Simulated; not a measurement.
The calculation used DFT PBE, scalar-relativistic, plane waves, PAW.

Cutoff 420 eV; k points 9×9×4 on the computed 3-atom cell (Γ-centred); Gaussian smearing, width 0.02 eV; no spin polarisation.

Structure with the computed forces (eV/Å) in the last three columns:

```xyz
3
Lattice="3.9505 0.0000 0.0000 -1.9753 3.1536 0.0433 0.0000 0.0814 5.8670" Properties=species:S:1:pos:R:3:forces:R:3 pbc="T T T" pressure_GPa=-2.56
Mg    0.0372    0.0000    0.0000   -0.1200    0.0000    0.0000
Cl   -0.0186    2.1723    1.4228    0.0600   -0.2450   -0.4400
Cl    1.9566    1.0627    4.4874    0.0600    0.2450    0.4400
```

Stress tensor (GPa, compression positive):

```
-4.71  0.00  0.00
 0.00 -1.62 -1.42
 0.00 -1.42 -1.34
```

 The cell holds layers, and where no dispersion correction was added their binding is poorly described.

This form isn't the usual stable structure of the compound.

Timing: the PBE single point behind this (3 atoms in its input) took 7.1 s (wall time) on one thread (processor not recorded). The program was a development build.
